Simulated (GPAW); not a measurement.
Crystal: MgSi.

```
Si Mg
1.0
     2.90839    0.00000    0.00000
     0.00000    2.90839    0.00000
     0.00000    0.00000    4.10343
Si Mg
1 1
Cartesian
  1.4542 1.4542 2.0517
  0.0000 0.0000 0.0000
```

The cell comes from a database or a generator and needn't be the stable form of this composition.

```yaml
Program: GPAW 26.7.0
Task: relaxation of cell and atoms
Functional: PBEsol
Dispersion: D3
Potentials_or_basis: PAW data sets generated in the run's folder for this functional
Cutoff: 800 eV
Basis: pw
k_mesh: 8 × 8 × 6
Occupations: fermi-dirac, width 0.05 eV
Spin: no spin polarisation
```

At the start: pressure -3.4 GPa; volume 17.35 Å³/atom.

Task: Where does the relaxation end?

Result: Over 4 steps the energy falls by 12.0 meV/atom and the volume is 16.49 Å³/atom (-5.0 %); space group P4/mmm (No. 123, to 0.05 Å).

The path:
```
step  energy change (eV)  largest force (eV/Å)  pressure (GPa)  volume (Å³)
   1              0.0000                0.0000           -3.43        34.71
   2             -0.0068                0.0000           -2.95        34.43
   3             -0.0238                0.0000            0.28        32.85
   4             -0.0239                0.0000           -0.01        32.98
```

Final structure:
```
CELL_PARAMETERS angstrom
2.87545 0.00000 0.00000
0.00000 2.87545 0.00000
0.00000 0.00000 3.98864
ATOMIC_POSITIONS crystal
Si 0.50000 0.50000 0.50000
Mg 0.00000 0.00000 0.00000
```

Caveat: the real-space grid changes only in steps as the cell moves; pairwise dispersion overbinds metals, which lowers pressure and volume.

The PBEsol+D3 cell relaxation behind this (2 atoms in its input) took 57 s on one thread of Arm Neoverse V2. The host was shared, so the time is rough.
